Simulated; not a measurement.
A relaxation of cell and atoms of a 16-atom cell of BiSb (P1) from a materials database with a PAW code, at the level PBEsol. It starts from a supercell of the PBEsol minimum, slightly strained and with each coordinate displaced at random by about 0.15 Å.

```yaml
crystal:
  lattice:
    - [4.4746831891, 2.6460211945, 7.6155509415]
    - [-4.342373256, 2.575858997, 7.562444363]
    - [0.0053927212, -5.0339225075, 7.526221206]
  atoms:
    - { symbol: Sb, position: [0.3935633507, 0.4095833595, 0.371465075] }
    - { symbol: Bi, position: [0.099906938, 0.1103500153, 0.1261634629] }
    - { symbol: Sb, position: [0.4140603296, 0.3969117906, 0.8434639672] }
    - { symbol: Bi, position: [0.117617139, 0.1393639157, 0.5928196123] }
    - { symbol: Sb, position: [0.358825897, 0.9119039184, 0.3809888698] }
    - { symbol: Bi, position: [0.0975827208, 0.5909281508, 0.1564967948] }
    - { symbol: Sb, position: [0.3975396658, 0.919902749, 0.8853638947] }
    - { symbol: Bi, position: [0.1412287896, 0.6483240229, 0.606479465] }
    - { symbol: Sb, position: [0.9050881807, 0.3981756825, 0.3997176791] }
    - { symbol: Bi, position: [0.601880749, 0.1353489507, 0.1258808788] }
    - { symbol: Sb, position: [0.9044727958, 0.3741596057, 0.8761872623] }
    - { symbol: Bi, position: [0.6253633689, 0.1032107504, 0.623367388] }
    - { symbol: Sb, position: [0.8823870091, 0.8720373164, 0.3675324435] }
    - { symbol: Bi, position: [0.6083867444, 0.6178174629, 0.1287727454] }
    - { symbol: Sb, position: [0.9112756112, 0.8486824229, 0.8945762353] }
    - { symbol: Bi, position: [0.5972378884, 0.630366921, 0.6112330689] }
kpoints:
  mp_grid: { grid: [4, 4, 4] }
hamiltonian:
  xc: pbesol
scf:
  occupations: { method: fermi_dirac, width: 0.05 }
relax:
  f_tol: 0.01
  cell: {}
  max_steps: 120
```

The trajectory has 9 recorded frames, each with fractional positions and then forces in eV/Å along x, y and z. The last, and any step after a large change of cell, is solved on a basis re-selected at its cell; pressure is positive in compression.

Step 1: energy 0.0 meV/atom from step 1, largest force component 4.730 eV/Å, pressure +5.23 GPa; a = 9.221 Å, b = 9.093 Å, c = 9.055 Å, α = 57.76°, β = 58.18°, γ = 57.56°
```
Sb 0.3936 0.4096 0.3715     0.514  -1.568  -1.265
Bi 0.0999 0.1104 0.1262    -0.534  -0.508   1.140
Sb 0.4141 0.3969 0.8435     0.147  -2.021  -1.271
Bi 0.1176 0.1394 0.5928     1.780  -2.620   2.466
Sb 0.3588 0.9119 0.3810     1.179   1.001  -0.720
Bi 0.0976 0.5909 0.1565     0.727   4.663   2.796
Sb 0.3975 0.9199 0.8854     0.593  -1.183  -2.279
Bi 0.1412 0.6483 0.6065    -0.363  -0.911  -1.034
Sb 0.9051 0.3982 0.3997    -2.081  -2.737  -4.730
Bi 0.6019 0.1353 0.1259     0.448   0.459   0.098
Sb 0.9045 0.3742 0.8762    -1.046   0.586  -0.098
Bi 0.6254 0.1032 0.6234    -0.132   1.823   1.425
Sb 0.8824 0.8720 0.3675     0.259  -0.161   0.336
Bi 0.6084 0.6178 0.1288     0.607   1.661   1.185
Sb 0.9113 0.8487 0.8946    -1.469   0.547  -0.070
Bi 0.5972 0.6304 0.6112    -0.630   0.971   2.021
```

Step 2: energy -183.9 meV/atom from step 1, largest force component 1.229 eV/Å, pressure +0.51 GPa; a = 9.305 Å, b = 9.163 Å, c = 9.105 Å, α = 58.07°, β = 58.35°, γ = 57.49°
```
Sb 0.3910 0.4009 0.3765     0.450  -0.493  -0.348
Bi 0.0976 0.1144 0.1306    -0.288  -0.103   0.576
Sb 0.4078 0.3895 0.8510    -0.034  -0.794  -0.277
Bi 0.1217 0.1294 0.6111     0.251  -1.000   0.575
Sb 0.3661 0.9074 0.3743     0.593   0.469  -0.128
Bi 0.1141 0.6021 0.1407     0.381   0.799   0.387
Sb 0.3944 0.9102 0.8855     0.338  -0.258  -1.021
Bi 0.1345 0.6453 0.6100    -0.236  -0.602  -0.860
Sb 0.8861 0.3933 0.4012    -0.213   0.014  -1.229
Bi 0.6060 0.1344 0.1233     0.280   0.283  -0.073
Sb 0.9007 0.3809 0.8733    -0.623   0.346   0.138
Bi 0.6307 0.1107 0.6178    -0.230   0.486   0.390
Sb 0.8844 0.8715 0.3688     0.188  -0.076   0.451
Bi 0.6171 0.6204 0.1230     0.303   0.534   0.326
Sb 0.9054 0.8580 0.8910    -0.909   0.356   0.266
Bi 0.5987 0.6387 0.6124    -0.253   0.039   0.827
```

Step 3: energy -238.0 meV/atom from step 1, largest force component 0.495 eV/Å, pressure +0.24 GPa; a = 9.246 Å, b = 9.122 Å, c = 9.098 Å, α = 58.16°, β = 58.08°, γ = 57.93°
```
Sb 0.3907 0.3913 0.3796     0.104  -0.204  -0.163
Bi 0.1125 0.1232 0.1201    -0.050  -0.011   0.276
Sb 0.3952 0.3906 0.8712    -0.041  -0.309  -0.172
Bi 0.1179 0.1268 0.6164     0.107  -0.305   0.244
Sb 0.3799 0.8923 0.3801     0.195   0.174  -0.068
Bi 0.1162 0.6210 0.1247     0.165   0.300   0.208
Sb 0.3920 0.8936 0.8816     0.109  -0.107  -0.420
Bi 0.1195 0.6308 0.6183    -0.016  -0.154  -0.187
Sb 0.8929 0.3894 0.3830    -0.111  -0.049  -0.495
Bi 0.6119 0.1280 0.1212     0.127   0.090   0.003
Sb 0.8929 0.3846 0.8775    -0.257   0.077   0.001
Bi 0.6205 0.1207 0.6207    -0.052   0.213   0.161
Sb 0.8897 0.8827 0.3770    -0.028  -0.052   0.081
Bi 0.6172 0.6230 0.1214     0.119   0.216   0.154
Sb 0.8936 0.8800 0.8837    -0.311   0.091   0.034
Bi 0.6136 0.6289 0.6140    -0.062   0.030   0.342
```

Step 4 (rejected): energy -229.4 meV/atom from step 1, largest force component 0.327 eV/Å, pressure +0.37 GPa; a = 8.982 Å, b = 8.945 Å, c = 8.939 Å, α = 59.31°, β = 59.34°, γ = 59.31°
```
Sb 0.3830 0.3854 0.3776     0.029   0.017   0.297
Bi 0.1237 0.1278 0.1224    -0.024  -0.009  -0.320
Sb 0.3826 0.3855 0.8768     0.027   0.017   0.303
Bi 0.1242 0.1278 0.6222    -0.020  -0.013  -0.317
Sb 0.3830 0.8845 0.3771     0.027   0.024   0.326
Bi 0.1241 0.6285 0.1218    -0.024  -0.010  -0.308
Sb 0.3842 0.8851 0.8766     0.018   0.006   0.309
Bi 0.1234 0.6293 0.6212    -0.028  -0.037  -0.324
Sb 0.8841 0.3852 0.3766     0.020   0.001   0.310
Bi 0.6227 0.1294 0.1212    -0.012  -0.026  -0.299
Sb 0.8837 0.3841 0.8772     0.011   0.028   0.317
Bi 0.6242 0.1286 0.6216    -0.019  -0.015  -0.310
Sb 0.8825 0.8848 0.3770     0.014   0.026   0.327
Bi 0.6247 0.6276 0.1217    -0.029  -0.018  -0.313
Sb 0.8827 0.8850 0.8779     0.024   0.030   0.315
Bi 0.6236 0.6285 0.6218    -0.013  -0.022  -0.314
```

Step 5: energy -245.0 meV/atom from step 1, largest force component 0.091 eV/Å, pressure +0.02 GPa; a = 9.201 Å, b = 9.112 Å, c = 9.100 Å, α = 58.13°, β = 57.97°, γ = 57.98°
```
Sb 0.3896 0.3868 0.3810    -0.007  -0.040   0.030
Bi 0.1165 0.1267 0.1194     0.007   0.016  -0.037
Sb 0.3891 0.3879 0.8769    -0.002  -0.061   0.027
Bi 0.1182 0.1262 0.6198     0.039  -0.014  -0.013
Sb 0.3849 0.8891 0.3786     0.044   0.036   0.086
Bi 0.1206 0.6236 0.1210     0.017   0.077  -0.028
Sb 0.3888 0.8879 0.8804     0.016  -0.025  -0.004
Bi 0.1179 0.6286 0.6192     0.046   0.004  -0.078
Sb 0.8901 0.3878 0.3792    -0.043  -0.055  -0.030
Bi 0.6168 0.1277 0.1190     0.024  -0.004  -0.043
Sb 0.8890 0.3883 0.8769    -0.048  -0.054   0.052
Bi 0.6207 0.1230 0.6208    -0.003   0.056  -0.040
Sb 0.8887 0.8849 0.3786    -0.059   0.005   0.091
Bi 0.6194 0.6249 0.1204     0.011   0.047  -0.049
Sb 0.8894 0.8857 0.8818    -0.042  -0.002   0.043
Bi 0.6169 0.6278 0.6175     0.000   0.014  -0.006
```

Step 6: energy -245.7 meV/atom from step 1, largest force component 0.071 eV/Å, pressure +0.06 GPa; a = 9.170 Å, b = 9.174 Å, c = 9.178 Å, α = 57.66°, β = 57.77°, γ = 57.82°
```
Sb 0.3853 0.3896 0.3829     0.011   0.006  -0.062
Bi 0.1214 0.1240 0.1165    -0.004  -0.006   0.050
Sb 0.3858 0.3890 0.8823    -0.005   0.009  -0.060
Bi 0.1217 0.1240 0.6163    -0.011  -0.006   0.044
Sb 0.3853 0.8896 0.3822     0.007  -0.004  -0.054
Bi 0.1225 0.6237 0.1159    -0.017  -0.017   0.044
Sb 0.3853 0.8896 0.8824     0.009   0.002  -0.049
Bi 0.1216 0.6240 0.6165    -0.010  -0.005   0.058
Sb 0.8851 0.3897 0.3823     0.012   0.008  -0.037
Bi 0.6214 0.1241 0.1165    -0.007  -0.009   0.071
Sb 0.8854 0.3895 0.8823     0.010   0.004  -0.059
Bi 0.6223 0.1235 0.6161    -0.016  -0.010   0.058
Sb 0.8853 0.8890 0.3826     0.013   0.016  -0.052
Bi 0.6219 0.6237 0.1163    -0.019  -0.003   0.056
Sb 0.8849 0.8897 0.8830     0.027   0.017  -0.055
Bi 0.6214 0.6243 0.6164     0.000  -0.002   0.046
```

Step 7 (rejected): energy -245.0 meV/atom from step 1, largest force component 0.024 eV/Å, pressure -0.63 GPa; a = 9.181 Å, b = 9.189 Å, c = 9.192 Å, α = 57.99°, β = 58.03°, γ = 58.03°
```
Sb 0.3849 0.3898 0.3817     0.016   0.001   0.014
Bi 0.1219 0.1241 0.1169    -0.011  -0.014  -0.023
Sb 0.3853 0.3893 0.8821     0.015   0.002   0.013
Bi 0.1218 0.1241 0.6167    -0.003  -0.019  -0.010
Sb 0.3852 0.8892 0.3827     0.016   0.017   0.015
Bi 0.1214 0.6240 0.1164    -0.012   0.011   0.001
Sb 0.3851 0.8897 0.8824     0.020   0.009   0.014
Bi 0.1222 0.6239 0.6165    -0.017  -0.009  -0.021
Sb 0.8857 0.3895 0.3822    -0.003  -0.008  -0.006
Bi 0.6222 0.1238 0.1165    -0.018  -0.013  -0.018
Sb 0.8853 0.3893 0.8824     0.010   0.008   0.017
Bi 0.6217 0.1242 0.6160    -0.013  -0.014  -0.010
Sb 0.8852 0.8891 0.3821     0.014   0.014   0.024
Bi 0.6218 0.6238 0.1169    -0.017   0.002  -0.016
Sb 0.8847 0.8896 0.8818     0.016   0.012   0.021
Bi 0.6218 0.6238 0.6172    -0.013   0.001  -0.015
```

Step 8: energy -246.0 meV/atom from step 1, largest force component 0.005 eV/Å, pressure 0.00 GPa; a = 9.155 Å, b = 9.160 Å, c = 9.161 Å, α = 57.86°, β = 57.86°, γ = 57.86°
```
Sb 0.3855 0.3889 0.3817     0.001   0.000   0.005
Bi 0.1213 0.1245 0.1173     0.002   0.002  -0.005
Sb 0.3858 0.3888 0.8817    -0.002   0.000   0.002
Bi 0.1214 0.1245 0.6172     0.000   0.001  -0.004
Sb 0.3857 0.8889 0.3816     0.000  -0.002   0.004
Bi 0.1215 0.6245 0.1170    -0.001   0.000  -0.004
Sb 0.3856 0.8890 0.8816     0.000  -0.001   0.005
Bi 0.1214 0.6245 0.6172     0.001   0.001  -0.004
Sb 0.8857 0.3890 0.3816    -0.001  -0.002   0.004
Bi 0.6214 0.1245 0.1172     0.001   0.001  -0.002
Sb 0.8858 0.3889 0.8815    -0.001  -0.003   0.003
Bi 0.6215 0.1245 0.6171    -0.001   0.000  -0.003
Sb 0.8857 0.8887 0.3817    -0.001   0.001   0.003
Bi 0.6214 0.6244 0.1172    -0.001   0.001  -0.004
Sb 0.8855 0.8889 0.8817     0.001   0.000   0.004
Bi 0.6213 0.6246 0.6172     0.002   0.002  -0.005
```

Step 9: energy -246.1 meV/atom from step 1, largest force component 0.005 eV/Å, pressure -0.01 GPa; a = 9.155 Å, b = 9.160 Å, c = 9.161 Å, α = 57.86°, β = 57.86°, γ = 57.86°
```
Sb 0.3855 0.3889 0.3817     0.001   0.000   0.005
Bi 0.1213 0.1245 0.1173     0.002   0.002  -0.005
Sb 0.3858 0.3888 0.8817    -0.002   0.000   0.002
Bi 0.1214 0.1245 0.6172     0.000   0.001  -0.004
Sb 0.3857 0.8889 0.3816     0.000  -0.002   0.004
Bi 0.1215 0.6245 0.1170    -0.001   0.000  -0.004
Sb 0.3856 0.8890 0.8816     0.000  -0.001   0.005
Bi 0.1214 0.6245 0.6172     0.001   0.001  -0.004
Sb 0.8857 0.3890 0.3816    -0.001  -0.002   0.004
Bi 0.6214 0.1245 0.1172     0.001   0.001  -0.002
Sb 0.8858 0.3889 0.8815    -0.001  -0.003   0.003
Bi 0.6215 0.1245 0.6171    -0.001   0.000  -0.003
Sb 0.8857 0.8887 0.3817    -0.001   0.001   0.003
Bi 0.6214 0.6244 0.1172    -0.001   0.001  -0.004
Sb 0.8855 0.8889 0.8817     0.001   0.000   0.004
Bi 0.6213 0.6246 0.6172     0.002   0.002  -0.005
```

In 8 steps the volume changed by +1.3 %; between the first SCF and the last, each on a basis chosen for its cell, the energy fell by 246 meV an atom. At the end: the symmetry is R3m (No. 160, trigonal); conventional cell a = 4.430 Å, c = 11.395 Å, 32.28 Å³ an atom. Sb is surrounded by 6 Bi at 3.00–3.39 Å; Bi is surrounded by 6 Sb at 3.00–3.39 Å.

Task: It ran on 1 × NVIDIA H100 80GB HBM3 with 2 threads of AMD EPYC 7R13 Processor (Zen 3), with other jobs on the host, load about 1.3 per core. About how long did it take, and how much host memory at the peak?

Result: About 2.1 min, with a peak of 1.2 GiB.

(Simulation; spin polarisation is off.)
